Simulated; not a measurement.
How settings move the G0W0 gap of BN (F-43m)

BN (F-43m) from a database structure, relaxed with r2SCAN; one-shot G0W0 without spin-orbit coupling. The values are computed, spin-unpolarised, and not measurements.

```
B N
1.0
     0.00000    1.80482    1.80482
     1.80482    0.00000    1.80482
     1.80482    1.80482    0.00000
B N
1 1
Direct
  0.00000 0.00000 0.00000
  0.75000 0.75000 0.75000
```

Gaps are read over the mesh points alone. G0W0 values are finite-basis, finite-mesh values.
```csv
start,potentials,frequency model,mesh,empty bands,screening cutoff (eV),Kohn-Sham gap (eV),G0W0 gap (eV)
PBE,PAW,contour deformation,8×8×8,35,120,4.48,5.91
PBE,PAW,contour deformation,8×8×8,87,220,4.48,6.14
PBE,PAW,contour deformation,8×8×8,160,300,4.48,6.21
HSE06,PAW,contour deformation,8×8×8,87,220,5.79,6.64
r2SCAN,PAW,contour deformation,8×8×8,87,220,5.00,6.34
PBE0,PAW,contour deformation,8×8×8,87,220,6.56,6.79
PBE,PAW,Godby-Needs pole,8×8×8,87,220,4.48,6.07
PBE,PAW,contour deformation,12×12×12,20,80,4.48,5.70
PBE,norm-conserving,contour deformation,8×8×8,87,220,4.47,6.17
```

Over the mesh points the PBE gap of 4.48 eV becomes a quasiparticle gap of 6.21 eV (Γ to X), a change of +1.73 eV. Renormalisation factors Z lie between 0.81 and 0.85.

Raising bands and cutoff together moves the gap by +0.23 eV (120 to 220 eV), then +0.07 eV (220 to 300 eV); the last step is still large, so the basis limit isn't reached. Starting from HSE06 (5.79 eV against PBE's 4.48 eV) gives 6.64 eV, +0.50 eV from G0W0@PBE at the same screening cutoff. Starting from r2SCAN (5.00 eV against PBE's 4.48 eV) gives 6.34 eV, +0.20 eV from G0W0@PBE at the same screening cutoff. Starting from PBE0 (6.56 eV against PBE's 4.48 eV) gives 6.79 eV, +0.65 eV from G0W0@PBE at the same screening cutoff. The Godby-Needs plasmon pole differs from contour deformation by -0.07 eV. Norm-conserving potentials (wave cutoff 1240 eV against 420 eV) shift the quasiparticle gap by +0.03 eV and the PBE gap by -0.01 eV. r2SCAN runs take a wave cutoff of 500 eV.

Run times: 9 timed runs behind this (inputs of 2 atoms) took 6.5 to 29 s of wall time each (median 10 s), on one NVIDIA H100 GPU, with 4 threads of AMD EPYC 7R13 (Zen 3). The hosts were shared, so the times are rough. The program was a development build.
